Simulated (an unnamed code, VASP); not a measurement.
One calculation of GaAs, two programs

```
As Ga
1.0
     3.99359    0.00000    0.00000
    -1.99680    3.45855    0.00000
     0.00000    0.00000    6.58611
As Ga
2 2
Direct
  0.66667 0.33333 0.87402
  0.33333 0.66667 0.37402
  0.66667 0.33333 0.49998
  0.33333 0.66667 0.99998
```

Measurements of this composition are mostly on another form, of space group No. 216.

Alike in both runs: task band structure; functional PBEsol; k mesh 6 × 6 × 3; occupations fermi-dirac, width 0.05 eV; spin-orbit coupling, no magnetisation.

```csv
,VASP,unnamed code
version,VASP 6.6.1,unnamed code
potentials or method,"VASP PAW PBE potentials, release 64 (As, Ga_d)",unnamed-code PAW
plane-wave cutoff (eV),520,420
valence electrons in the cell,36,56
```

```csv
,VASP,unnamed code,unnamed code less VASP
gap on the k mesh at the Fermi level (eV),0.30,0.28,-0.014
least direct gap on the mesh (eV),0.30,0.28,-0.014
gap along the band path (eV),0.30,0.28,-0.014
pressure (GPa),-0.2,-0.3,-0.09
largest component of the traceless stress (GPa),0.10,0.11,+0.007
rms of the force components (eV/Å),0.006,0.006,-0.0003
```

Atom by atom the forces differ by 0.000 eV/Å (rms over components). The two sets of potentials don't hold the same shells in valence.

Caveats: the PAW data sets were made with another functional, which shifts forces and pressure a little (VASP); the PAW data sets come from PBE, with cores solved anew for the run's functional, which leaves a small shift of forces and pressure (unnamed code).

Run times:

- unnamed code: 114 s of wall time on 2 threads of an Arm Neoverse V1, started by `dft run input.yaml --threads 2 --pin off --max-ram 5632MiB --backend cpu --events-out ev --progress --plain --runs-dir out`.

Each time is that of a single run on a host shared with other jobs, which can slow it. A run may also have computed things that aren't shown. The unnamed code was a development build.
